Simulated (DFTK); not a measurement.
TaC:

```xyz
2
Lattice="0.0000 2.2230 2.2230 2.2230 0.0000 2.2230 2.2230 2.2230 0.0000" Properties=species:S:1:pos:R:3 pbc="T T T"
Ta    0.0000    0.0000    0.0000
C     2.2230    2.2230    2.2230
```

Base run:

```yaml
Program: DFTK 0.8.2
Functional: PBEsol
Potentials_or_basis: SG15 1.2 (PBE)
Cutoff: 1225 eV
k_mesh: 10 × 10 × 10
Occupations: fermi-dirac, width 0.05 eV
Spin: no spin polarisation
```

Its results: band gap on the k mesh none (metal or under the smearing width); pressure -2.4 GPa.

Task: After a change of settings the same cell gave: band gap on the k mesh none (metal or under the smearing width); pressure -12.6 GPa. Which change was it?
A. potentials or basis from SG15 1.2 (PBE) to dojo.nc.sr.pbesol.v0_4_1.standard.upf (PBEsol); cutoff from 1225 eV to 1116 eV; valence electrons from 31 to 17
B. functional from PBEsol to RPBE
C. functional from PBEsol to LDA
D. functional from PBEsol to WC

Result: C.

LDA binds more tightly than PBEsol, so the same cell stands under less pressure.

Caveats: the potentials were made for another functional, which shifts forces and pressure.

Runs at the PBE level aren't shown here.

Timing: 7 timed runs behind this (inputs of 2 atoms) took 2.3 to 2.6 min of wall time each (median 2.5 min), on one thread of AMD EPYC 7R32 (Zen 2) or AMD EPYC 7R43 (Zen 3). For example: PBEsol single point (2 runs), 2.3 to 2.5 min each; RPBE single point, 2.6 min. Each time covers all that its run computed. The hosts were shared, so the times are rough.
